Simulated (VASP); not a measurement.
# SnSe2 (P-3m1) in VASP: a series of runs, part 2 of 2

VASP 6.6.1. The steps go on from the part before.

### Step 5. Single point, PBE, spin-orbit coupling, no magnetisation

INCAR reads:

```
ALGO = Normal ; EDIFF = 1E-7
ENCUT = 340 ; GGA = PE
GGA_COMPAT = False ; ISIF = 2
ISMEAR = 0 ; LASPH = True
LCHARG = False ; LNONCOLLINEAR = True
LORBIT = 11 ; LREAL = False
LSORBIT = True ; LWAVE = False
MAGMOM = 0 0 0 0 0 0 0 0 0 ; NBANDS = 42
NELM = 100 ; PREC = Accurate
SIGMA = 0.02
```

KPOINTS reads:

```
k-points
0
Gamma
  7 7 4
```

POSCAR reads:

```
SnSe2
1.0
    3.8110000000      0.0000000000      0.0000000000
   -1.9055000000      3.3004228138      0.0000000000
    0.0000000000      0.0000000000      6.1360000000
Sn Se
1 2
Direct
    0.0000000000      0.0000000000      0.0000000000
    0.6666666667      0.3333333333      0.7510000000
    0.3333333333      0.6666666667      0.2490000000
```

Potentials or basis: VASP PAW PBE potentials, release 64 (Sn_d, Se).

Command:

```
> cat potpaw_PBE.64/Sn_d/POTCAR potpaw_PBE.64/Se/POTCAR > POTCAR
> mpirun -np 1 vasp_ncl > vasp.out
```

OUTCAR:

```text
EDIFF = 1E-7
   ENCUT = 340
   GGA = PE
   ISIF = 2
   ISMEAR = 0
   LASPH = True
   LNONCOLLINEAR = True
   LORBIT = 11
   LREAL = False
   LSORBIT = True
   NELM = 100
   PREC = Accurate

 Found     28 irreducible k-points:

 Following reciprocal coordinates:
            Coordinates               Weight
  0.000000  0.000000  0.000000      1.000000
  0.142857  0.000000  0.000000      6.000000
  0.285714 -0.000000  0.000000      6.000000
  0.428571 -0.000000  0.000000      6.000000
  0.142857  0.142857  0.000000      6.000000
  0.285714  0.142857  0.000000     12.000000
   k-points           NKPTS =     28   k-points in BZ     NKDIM =     28   number of bands    NBANDS=     42
   number of dos      NEDOS =    301   number of ions     NIONS =      3
   total plane-waves  NPLWV =  23040
   dimension x,y,z NGX =    24 NGY =   24 NGZ =   40
   dimension x,y,z NGXF=    48 NGYF=   48 NGZF=   80
   ions per type =               1   2
   NGX,Y,Z   is equivalent  to a cutoff of  10.47, 10.47, 10.84 a.u.
   NGXF,Y,Z  is equivalent  to a cutoff of  20.94, 20.94, 21.67 a.u.
 SYSTEM =  unknown system
   PREC   = accura    normal or accurate (medium, high low for compatibility)
   ISTART =      0    job   : 0-new  1-cont  2-samecut
   ICHARG =      2    charge: 1-file 2-atom 10-const
   ISPIN  =      1    spin polarized calculation?
   LNONCOLLINEAR =      T non collinear calculations
   LSORBIT =      T    spin-orbit coupling
   LASPH  =      T    aspherical Exc in radial PAW
   ENCUT  =  340.0 eV  24.99 Ry    5.00 a.u.   5.73  5.73  9.23*2*pi/ulx,y,z
   NELM   =    100;   NELMIN=  2; NELMDL= -5     # of ELM steps
   EDIFF  = 0.1E-06   stopping-criterion for ELM
   LREAL  =      F    real-space projection
   EDIFFG = 0.1E-05   stopping-criterion for IOM
   NSW    =      0    number of steps for IOM
   IBRION =     -1    ionic relax: 0-MD 1-quasi-New 2-CG
   NFREE  =      0    steps in history (QN), initial steepest desc. (CG)
   ISIF   =      2    stress and relaxation
   ISYM   =      2    0-nonsym 1-usesym 2-fastsym
   POTIM  = 0.5000    time-step for ionic-motion
   TEBEG  =    0.0;   TEEND  =   0.0 temperature during run
[... 321 lines left out ...]
      0.00000      0.00000      0.00000         0.000000      0.000000     -0.000000
      1.90550      1.10014      4.60814        -0.000000      0.000000     -0.807548
     -0.00000      2.20028      1.52786         0.000000     -0.000000      0.807548
 -----------------------------------------------------------------------------------
    total drift:                                0.000000      0.000000     -0.000000

  FREE ENERGIE OF THE ION-ELECTRON SYSTEM (eV)
  ---------------------------------------------------
  free  energy   TOTEN  =       -11.8308737626 eV

  energy  without entropy=      -11.8308737626  energy(sigma->0) =      -11.83087376

 Spin-Orbit-Coupling matrix elements

 Ion:    1  E_soc:     -0.0906479
 l=   1
     0.0000000    -0.0091234    -0.0090564
    -0.0091234     0.0000000    -0.0091234
    -0.0090564    -0.0091234     0.0000000
 l=   2
     0.0000000    -0.0011929     0.0000000    -0.0011929    -0.0048122
    -0.0011929     0.0000000    -0.0036245    -0.0011879    -0.0011929
     0.0000000    -0.0036245     0.0000000    -0.0036245     0.0000000
    -0.0011929    -0.0011879    -0.0036245     0.0000000    -0.0011929
    -0.0048122    -0.0011929     0.0000000    -0.0011929     0.0000000
 l=   3
     0.0000000     0.0000000     0.0000000     0.0000000     0.0000000     0.0000000     0.0000000
     0.0000000     0.0000000     0.0000000     0.0000000     0.0000000     0.0000000     0.0000000
     0.0000000     0.0000000     0.0000000     0.0000000     0.0000000     0.0000000     0.0000000
     0.0000000     0.0000000     0.0000000     0.0000000     0.0000000     0.0000000     0.0000000
[... 29 lines left out ...]
 l=   2
     0.0000000    -0.0000001     0.0000000    -0.0000001    -0.0000027
    -0.0000001     0.0000000     0.0000019     0.0000039    -0.0000001
     0.0000000     0.0000019     0.0000000     0.0000019     0.0000000
    -0.0000001     0.0000039     0.0000019     0.0000000    -0.0000001
    -0.0000027    -0.0000001     0.0000000    -0.0000001     0.0000000
 l=   3
     0.0000000     0.0000000     0.0000000     0.0000000     0.0000000     0.0000000     0.0000000
     0.0000000     0.0000000     0.0000000     0.0000000     0.0000000     0.0000000     0.0000000
     0.0000000     0.0000000     0.0000000     0.0000000     0.0000000     0.0000000     0.0000000
     0.0000000     0.0000000     0.0000000     0.0000000     0.0000000     0.0000000     0.0000000
     0.0000000     0.0000000     0.0000000     0.0000000     0.0000000     0.0000000     0.0000000
     0.0000000     0.0000000     0.0000000     0.0000000     0.0000000     0.0000000     0.0000000
     0.0000000     0.0000000     0.0000000     0.0000000     0.0000000     0.0000000     0.0000000

 total charge

# of ion       s       p       d       tot
------------------------------------------
    1        1.053   1.064  10.114  12.231
    2        1.484   2.334   0.030   3.847
    3        1.484   2.334   0.030   3.847
--------------------------------------------------
tot          4.021   5.731  10.174  19.926

 magnetization (x)

# of ion       s       p       d       tot
------------------------------------------
    1        0.000   0.000   0.000   0.000
    2        0.000   0.000   0.000   0.000
    3        0.000  -0.000   0.000  -0.000
--------------------------------------------------
tot          0.000  -0.000   0.000  -0.000

 magnetization (y)

# of ion       s       p       d       tot
------------------------------------------
    1        0.000   0.000   0.000   0.000
    2       -0.000  -0.000   0.000  -0.000
    3       -0.000   0.000   0.000   0.000
--------------------------------------------------
tot         -0.000   0.000   0.000  -0.000

 magnetization (z)

# of ion       s       p       d       tot
------------------------------------------
    1        0.000   0.000   0.000   0.000
    2        0.000   0.000   0.000   0.000
    3        0.000   0.000   0.000   0.000
--------------------------------------------------
tot          0.000   0.000   0.000   0.000
```

The run converged, but some of its settings lie outside the range that counts as converged, so its numbers aren't taken as properties of the crystal.

Results:

| Property | Result |
| --- | --- |
| Free energy | -11.8309 eV |
| Pressure | 5.5 GPa |
| Largest force | 0.808 eV/Å |
| Valence electrons inside the program's atomic spheres | Sn 12.23; Se 3.85 |

Caveat: this functional lacks dispersion, which binds the layers, so the pressure and a relaxed spacing across them are unreliable.

### Step 6. Single point, PBE, spin-orbit coupling, no magnetisation

Changes to INCAR since step 5:

```diff
@@ -1,3 +1,3 @@
 ALGO = Normal ; EDIFF = 1E-7
-ENCUT = 340 ; GGA = PE
+ENCUT = 520 ; GGA = PE
 GGA_COMPAT = False ; ISIF = 2
```

KPOINTS reads:

```
k-points
0
Gamma
  6 6 3
```

POSCAR is that of step 5.

Potentials or basis: VASP PAW PBE potentials, release 64 (Sn_d, Se).

Command:

```
> cat potpaw_PBE.64/Sn_d/POTCAR potpaw_PBE.64/Se/POTCAR > POTCAR
> mpirun -np 1 vasp_ncl > vasp.out
```

Hardware: 1 thread of Intel Xeon Platinum 8375C at 2.90GHz (Ice Lake), shared host.

These settings aren't checked as converged: the numbers below hold their error.

Results:

```yaml
Free_energy: -11.8210 eV
Pressure: 5.7 GPa
Largest_force: 0.779 eV/Å
Valence_electrons_inside_the_program's_atomic_spheres: Sn 12.23; Se 3.85
```

Caveat: this functional lacks dispersion, which binds the layers, so the pressure and a relaxed spacing across them are unreliable.
